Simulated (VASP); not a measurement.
# SnS2 (Berndtite-2T): single point with PBE

The system is SnS2 (Berndtite-2T).

```xyz
3
Lattice="3.6390 0.0000 0.0000 -1.8195 3.1515 0.0000 0.0000 0.0000 5.8680" Properties=species:S:1:pos:R:3 pbc="T T T"
Sn    0.0000    0.0000    0.0000
S     1.8195    1.0505    4.4010
S     0.0000    2.1010    1.4670
```

```
Program                : VASP 6.6.1
Task                   : single point
Functional             : PBE
Potentials or basis    : VASP PAW PBE potentials, release 64 (Sn_d, S)
Cutoff                 : 520 eV
k mesh                 : 8 × 8 × 5
Occupations            : gaussian, width 0.014 eV
Spin                   : no spin polarisation
Further INCAR settings : ALGO = Normal; EDIFF = 1e-06; NBANDS = 20
```

```json
{"Pressure": "4.2 GPa", "Largest force": "0.240 eV/Å", "Band gap on the k mesh": "1.48 eV, indirect (least direct gap 1.95 eV)"}
```

Forces in eV/Å, atoms in the order of the input:
```
Sn   0.000  0.000  0.000
S    0.000  0.000 -0.240
S    0.000  0.000  0.240
```

Stress tensor (GPa, compression positive):
```
4.30 0.00 0.00
0.00 4.30 0.00
0.00 0.00 3.96
```

Levels at points of the mesh, in eV from the valence-band top:
```csv
k point,band 11,band 12,band 13,band 14,band 15,band 16
"(0.00, 0.00, 0.00)",-0.36,-0.36,0.00,2.01,3.67,5.46
"(0.50, 0.00, 0.00)",-2.56,-1.04,-0.29,1.74,4.50,5.95
```

Run time: 46 s on 1 thread of Intel(R) Xeon(R) Platinum 8259CL CPU @ 2.50GHz (Skylake/Cascade Lake), on a shared host, peak memory 0.2 GiB.

Caveat: spin-orbit coupling is left out, which moves the levels of the heavy elements; an odd mesh through Γ misses points on the zone boundary, where band edges often lie; this functional lacks dispersion, which binds the layers, so the pressure and a relaxed spacing across them are unreliable.
